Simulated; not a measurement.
ScAl, 2 atoms in the cell. Symmetry: Pm-3m, No. 221, cubic system. Conventional cell: a = 3.370 Å, b = 3.370 Å, c = 3.370 Å, α = 90.00°, β = 90.00°, γ = 90.00°. Sc (site symmetry m-3m) is surrounded by 8 Al at 2.92 Å. Around Al (site symmetry m-3m) lie 8 Sc at 2.92 Å. The cell comes from a database or a generator and needn't be the stable form of this composition.

```yaml
Program: an electronic-structure code
Task: relaxation of cell and atoms
Functional: PBE
Potentials_or_basis: built-in PAW
Cutoff: "420 eV (not typed: the program's choice for these potentials)"
k_mesh: 8 × 8 × 8
Occupations: fermi-dirac, width 0.05 eV
Spin: no spin polarisation
```

Potentials or basis: built-in PAW.

Run with:

```console
$ dft run input.yaml --threads 2 --pin off --max-ram 5632MiB --backend cpu --events-out ev --progress --plain --runs-dir out
```

Hardware: 2 threads of Arm Neoverse V1 (shared host).

Problem. How long does it take, and how much memory?

Solution. It took 2.8 s on 2 threads of Arm Neoverse V1, on a shared host, peak memory 0.3 GiB. Counts: scf iterations 19, plane waves 739, k points 35, bands 11, ion steps 4.
